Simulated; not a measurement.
# WS2: the effect of functional

WS2, a slab with vacuum:

```
W S
1.0
     3.18352    0.00000    0.00000
    -1.59176    2.75701    0.00000
     0.00000    0.00000   16.95058
W S
1 2
Direct
  0.00000 0.00000 0.00000
  0.33333 0.66667 0.09200
  0.33333 0.66667 0.90800
```

Alike in all runs:

```yaml
Program: an electronic-structure code
Task: band structure
Potentials_or_basis: all-electron LAPW, scalar-relativistic
Basis_error_allowed: 0.002 eV/atom
k_mesh: 10 × 10 × 2
Occupations: fermi-dirac, width 0.05 eV
Spin: no spin polarisation
```

| functional | cutoff | gap on the mesh (eV) | largest force (eV/Å) |
| --- | --- | --- | --- |
| LDA | 260 eV (chosen from the basis error) | 1.98 | 0.40 |
| PBEsol | 259 eV (chosen from the basis error) | 1.99 | 0.12 |
| r2SCAN | 259 eV (chosen from the basis error) | ? | ? |

Task: What does the run with functional r2SCAN give?

Result: gap on the mesh 2.09 eV; largest force 0.02 eV/Å.

Caveats: spin-orbit coupling is left out, which moves the levels of the heavy elements.

A k mesh can miss the band edges.

Wall times with 3 atoms in the input: LDA band structure, 51 s; PBEsol band structure, 52 s; r2SCAN band structure, 60 s. They ran on 2 threads of Arm Neoverse V2. Each time covers all that its run computed. The hosts were shared, and the program was a development build.
